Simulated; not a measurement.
Debugging an SCF with error handling of Ta2N, space group P-3m1 (unnamed code through its Python package).

The script, `robust.py`:
```python
import warnings

import dft as az
from pymatgen.core import Lattice, Structure
from pymatgen.io.ase import AseAtomsAdaptor

pmg_structure = Structure(
    Lattice([(3.11286151, 0.0, 0.0), (-1.55643075, 2.69581714, 0.0), (0.0, 0.0, 4.869841)]),
    ["Ta", "Ta", "N"],
    [
        (2 / 3, 1 / 3, 0.745289),
        (1 / 3, 2 / 3, 0.254711),
        (0.0, 0.0, 0.0),
    ],
)
ta2n = az.Crystal.from_ase(AseAtomsAdaptor.get_atoms(pmg_structure))

calc = (
    ta2n.calculation()
    .functional(az.Functional.PBESOL)
    .basis(510)
    .kpoints(spacing=0.32)
    .occupations("Fermi-Dirac", width=0.15)
)

with warnings.catch_warnings(record=True) as caught:
    warnings.simplefilter("always")
    outcome = calc.forces().stress().run(outdir="tmp", threads=1, backend="cpu")
for item in caught:
    if issubclass(item.category, (az.RunWarning, az.DeckWarning)):
        print(item.category.__name__, "-", str(item.message)[:120])
data = outcome.report
doubts = data["published_state_doubts"]
if doubts or data.get("closed_by") != "deck_thresholds":
    print("rejected:", doubts, data.get("closed_by"))
else:
    print(f"accepted: F = {data['free_energy_ev']:.5f} eV")
```

Running `python robust.py` prints:
```text
Traceback (most recent call last):
  File "robust.py", line 28, in <module>
    outcome = calc.forces().stress().run(outdir="tmp", threads=1, backend="cpu")
TypeError: Calculation.run() got an unexpected keyword argument 'outdir'
```

Find the fault and give the corrected script.

The fault: run() has no such keyword. The change:

```diff
--- before
+++ after
@@ -27,3 +27,3 @@
     warnings.simplefilter("always")
-    outcome = calc.forces().stress().run(outdir="tmp", threads=1, backend="cpu")
+    outcome = calc.forces().stress().run(threads=1, backend="cpu")
 for item in caught:
```

The mended script runs so:

```console
$ python robust.py
accepted: F = -19994.29505 eV
```

Reading the output:
- Total energies depend on the potentials; only differences at equal settings carry meaning. A total without «per atom» is that of the cell as typed.
- The run is spin-unpolarised.
- For a metal this k-point mesh is coarse: on a finer one energies can move by several to tens of meV an atom and pressures by half a GPa or more, differences at one mesh by less.
- The smearing is wide enough that free energy and stress hold a thermal part of the electrons.
- Spin-orbit coupling, which matters for elements this heavy, is left out.
- At these settings the cell as given stands under about -9 GPa, so it isn't at this functional's equilibrium volume.
- The structure comes from a database of computed cells and needn't be a stable or known phase.
- Hardware and time: 2.5 s on 1 thread of Arm Neoverse V2, on a shared host, peak memory 0.45 GiB.
